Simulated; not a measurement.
Runs of the program on KNi2S2. Symmetry: I4/mmm, No. 139, tetragonal system. Conventional cell: a = 3.791 Å, b = 3.791 Å, c = 12.829 Å, α = 90.00°, β = 90.00°, γ = 90.00°. Ni (site symmetry -4m2) has 4 S at 2.36 Å and 4 Ni at 2.68 Å as nearest neighbours. K (site symmetry 4/mmm) is surrounded by 8 S at 3.23 Å. S (site symmetry 4mm) is surrounded by 4 Ni at 2.36 Å.

```csv
task,level,fixed moment (μB),cell,k mesh,cutoff (eV),target pressure (GPa),gap on the mesh (eV),pressure (GPa),moment (μB),largest force (eV/Å)
relaxation of cell and atoms,r2SCAN,-,relaxed to 5 GPa,10 × 10 × 10,500,5,none,5.0,2.55,-
single point,PBEsol,0.5,as given,8 × 8 × 8,420,-,-,(a),0.50,2.00
single point,PBEsol,3.0,as given,8 × 8 × 8,420,-,-,-6.6,3.00,1.43
relaxation of cell and atoms,r2SCAN,-,relaxed,10 × 10 × 10,500,0,none,0.0,(b),-
relaxation of cell and atoms,r2SCAN,-,relaxed to 10 GPa,10 × 10 × 10,500,10,none,10.0,2.41,-
```

Alike in all rows: potentials or basis built-in PAW; spin collinear, ferromagnetic start; smearing fermi-dirac 0.05 eV.

Task: Estimate the missing entries.

Result: (a) -8.7; (b) 2.78.

Caveats: the PAW data sets come from PBE, with cores solved anew for the run's functional, which leaves a small shift of forces and pressure; the magnetic or orbital state may not be the lowest (some runs); the plane-wave basis is chosen anew once the cell has moved, so the energies of steps on either side of that aren't comparable (some runs); the total moment is fixed, so each spin has its own Fermi level (some runs); forces of over 1 eV/Å show positions far from the minimum, so gaps and moduli don't describe the material at rest (some runs); the thresholds are loose for stress (some runs).

A gap of «none» marks a metal or a gap under the smearing width.

Wall times with 5 atoms in the input: PBEsol single point (2 runs), 23 to 28 s each on one thread of Intel Xeon at 2.3 GHz; r2SCAN cell relaxation (3 runs), 5.5 to 7.1 min each on 2 threads of Intel Xeon Platinum 8488C (Sapphire Rapids). Launch command of the longest: `dft run input.yaml --threads 2 --pin off --max-ram 5632MiB --backend cpu --events-out ev --progress --plain --runs-dir out`. The times give a sense of scale, and aren't a controlled comparison. The hosts were shared with other jobs. The program was a development build.
